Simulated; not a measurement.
# NbH2: course of a relaxation

All numbers below come from DFT PBE, scalar-relativistic, plane waves, PAW. Settings: 420 eV cutoff, 16×16×16 k-mesh, Gaussian smearing of 0.10 eV, no spin polarisation.

What was changed: relaxed at 10 GPa.

Other phases may be more stable at this pressure.

Input:

```yaml
crystal:
  lattice:
    - [0.0, 2.2413480646, 2.2413480646]
    - [2.2413480646, 0.0, 2.2413480646]
    - [2.2413480646, 2.2413480646, 0.0]
  atoms:
    - { symbol: Nb, position: [0.0, 0.0, 0.0] }
    - { symbol: H, position: [0.25, 0.25, 0.25] }
    - { symbol: H, position: [0.75, 0.75, 0.75] }
basis:
  ecutwfc: 420
kpoints:
  mp_grid: { grid: [16, 16, 16] }
hamiltonian:
  xc: pbe
scf:
  occupations: { method: gaussian, width: 0.1 }
output:
  forces: true
  stress: true
  eigenvalues: true
relax:
  adjacent_minimum: "off"
  f_tol: 0.008
  max_steps: 50
  cell: { stress_tol: 0.08, p_target: 10.0 }
```

F is the free energy. Steps run on the plane waves of an earlier cell, but the last one, and at times one on the way, on a freshly chosen basis, so a repeated geometry can differ a little in energy. The relaxation lowers the enthalpy F + PV at the target pressure, so F itself can rise.

Steps:

```tsv
step	F − F(1) (eV)	largest force component (eV/Å)	V (Å³/atom)	P (GPa)
1	0.0000	0.000	7.506	10.15
2	-0.0023	0.000	7.519	9.78
3	-0.0009	0.000	7.512	10.00
4	-0.0009	0.000	7.512	10.00
```

Relaxed structure:

```
CELL_PARAMETERS angstrom
0.00000 2.24186 2.24186
2.24186 0.00000 2.24186
2.24186 2.24186 0.00000
ATOMIC_POSITIONS crystal
Nb 0.00000 0.00000 0.00000
H 0.25000 0.25000 0.25000
H 0.75000 0.75000 0.75000
```

The structure is cubic, space group Fm-3m (No. 225). The conventional cell has a = 4.484 Å, b = 4.484 Å, c = 4.484 Å, α = 90.00°, β = 90.00°, γ = 90.00°. Nb (site symmetry m-3m) is surrounded by 8 H at 1.94 Å. H (site symmetry -43m) is surrounded by 4 Nb at 1.94 Å.

The run converged. The run took about 11 core-seconds.